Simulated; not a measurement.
A run of the program is set up as follows.

File input.yaml:

```yaml
crystal:
  lattice:
    - [2.7606656158, 0.0, 0.0]
    - [-1.3803328079, 2.3908065546, 0.0]
    - [0.0, 0.0, 4.792134]
  atoms:
    - { symbol: Pt, position: [0.3333333333, 0.6666666667, 0.25] }
    - { symbol: Pt, position: [0.6666666667, 0.3333333333, 0.75] }
kpoints:
  mp_grid: { grid: [11, 11, 6] }
  band_path:
    path:
      - [0.0, 0.0, 0.0]
      - [0.5, 0.0, 0.0]
      - [0.3333333333, 0.3333333333, 0.0]
      - [0.0, 0.0, 0.0]
      - [0.0, 0.0, 0.5]
      - [0.5, 0.0, 0.5]
      - [0.3333333333, 0.3333333333, 0.5]
      - [0.0, 0.0, 0.5]
    npoints: 10
scf:
  occupations: { method: fermi_dirac, width: 0.05 }
hamiltonian:
  xc: r2scan
  pseudopotentials: { kind: all_electron, lapw: { basis_error: 0.001 } }
output:
  forces: true
  stress: true
  eigenvalues: true
```

Potentials or basis: all-electron LAPW, scalar-relativistic.

Run with:

```console
$ dft run input.yaml --threads 1 --pin off --max-ram 3072MiB --backend cpu --events-out ev --progress --plain --runs-dir out
```

(1) What does it give for the band gap along the path?

(2) What does it give for the pressure?

Answers

(1) none (metal or under the smearing width).

(2) -6.2 GPa.

Caveat: spin-orbit coupling is left out, which moves the levels of the heavy elements.

Time and hardware: the r2SCAN band structure behind this (2 atoms in its input) needed 61 s of wall time on one thread of Arm Neoverse V1, with a peak memory of 0.53 GiB. The host was shared, so the time is rough. The program was a development build.
